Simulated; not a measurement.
BiAu:

```
Bi Au
1.0
     2.22316   -2.20095    0.00000
     2.22316    2.20095    0.00000
    -0.16568    0.00000    5.70356
Bi Au
1 1
Direct
  0.00000 0.00000 0.50000
  0.00000 0.00000 0.00000
```

The cell comes from a database or a generator and needn't be the stable form of this composition.

Base run:

| Item | Value |
| --- | --- |
| Program | unnamed code |
| Functional | PBE |
| Potentials or basis | all-electron LAPW, scalar-relativistic |
| Cutoff | 255 eV |
| Density cutoff | 1020 eV |
| Basis error allowed | 0.001 eV/atom |
| k mesh | 9 × 9 × 5 |
| Occupations | fermi-dirac, width 0.05 eV |
| Spin | no spin polarisation |

Its results: pressure 0.1 GPa.

Q: The run is repeated on the same cell with these changes: functional from PBE to LDA. What comes out?

A: Pressure -5.6 GPa.

LDA binds more tightly than PBE, so the same cell stands under less pressure.

Not every run made on this cell is shown here.

Wall time of the runs with 2 atoms in the input: LDA band structure, 71 s; PBE band structure, 71 s. They ran on one thread of Arm Neoverse V1. Each time covers all that its run computed. The hosts were shared with other jobs. The program was a development build.
